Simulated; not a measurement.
Debugging a phonon calculation by linear response of MgS, space group Fm-3m (the Python package of the program (0.2.0)).

`dfpt_mgs.py`
```python
'''Zone-centre and zone-boundary phonons of MgS by linear response.'''

from pathlib import Path

import dft as az
import numpy as np


def main() -> None:
    lattice = az.Lattice.of(
        (0.0, 2.60165, 2.60165),
        (2.60165, 0.0, 2.60165),
        (2.60165, 2.60165, 0.0),
    )
    sites = [
        ('Mg', (0.0, 0.0, 0.0)),
        ('S', (0.5, 0.5, 0.5)),
    ]
    cell = az.Crystal(lattice=lattice)
    for symbol, position in sites:
        cell = cell.atom(symbol, position)

    model = (
        cell.calculation()
        .pseudopotentials('paw')
        .basis(450)
        .functional('PBE', dispersion='d3bjatm')
        .occupations('fermi_dirac', width=2.0)
        .scf(max_iterations=85)
        .kpoints(6, 6, 6)
        .phonons('dfpt', points=[(0, 0, 0), (0.5, 0.5, 0.5), (0.5, 0, 0.5)])
    )
    outcome = model.run(threads=1, backend='cpu', runs_dir='runs')
    ph = outcome.phonons

    for q in ph.qpoints:
        thz = np.asarray(q.omega_inv_cm) / 33.35641
        print('q = ({:.2f}, {:.2f}, {:.2f})'.format(*q.q_frac), np.round(thz, 2) + 0.0, 'THz')


if __name__ == '__main__':
    main()
```

`python dfpt_mgs.py` gives:
```text
RunWarning: eigensolver did not converge (k=3): 1 band(s) unlocked after 20 sweeps at ethr=1.38e-12 eV (storage-precision floor; scheduled 1.00e-12 eV) (lowest unlocked band 24, counted from 0; max residual 1.43e-5 eV among the unlocked bands, 1.43e-5 eV over every band); it also stands for any lines of this kind, at [...]
q = (0.00, 0.00, 0.00) [0.  0.  0.  7.4 7.4 7.4] THz
q = (0.50, 0.50, 0.50) [5.22 5.22 5.98 5.98 6.26 7.46] THz
q = (0.50, 0.00, 0.50) [1.16 1.16 1.93 8.15 8.15 8.99] THz
```
(Warnings from the package without file and line, shortened.)

The script ran to its end, but the result can't be trusted. Why?

The fault: the smearing width is far too large. Mended:

```diff
--- before
+++ after
@@ -27,3 +27,3 @@
         .functional('PBE', dispersion='d3bjatm')
-        .occupations('fermi_dirac', width=2.0)
+        .occupations('Fixed')
         .scf(max_iterations=85)
```

With that change:

Running `python dfpt_mgs.py` prints:
```text
q = (0.00, 0.00, 0.00) [0. 0. 0. 7. 7. 7.] THz
q = (0.50, 0.50, 0.50) [ 5.25  5.25  5.96  5.96  8.87 10.82] THz
q = (0.50, 0.00, 0.50) [3.78 3.78 5.53 7.88 7.88 9.07] THz
```

What to keep in mind:
- The cell isn't relaxed first, so the values belong to this volume.
- No non-analytic term is added, so at the zone centre the longitudinal optical modes of a polar crystal aren't split off.
- The structure is a deposited one; some such entries were measured under pressure or heat, so a shift against it needn't be the functional's error alone.
- The structure is taken as given; imaginary modes can come from an unrelaxed or unstable start.
- Hardware and time: 17 s on 1 thread of Arm Neoverse V2 (shared host), peak memory 0.51 GiB.

(Lines on the test bed's own set-up are left out of the output.)
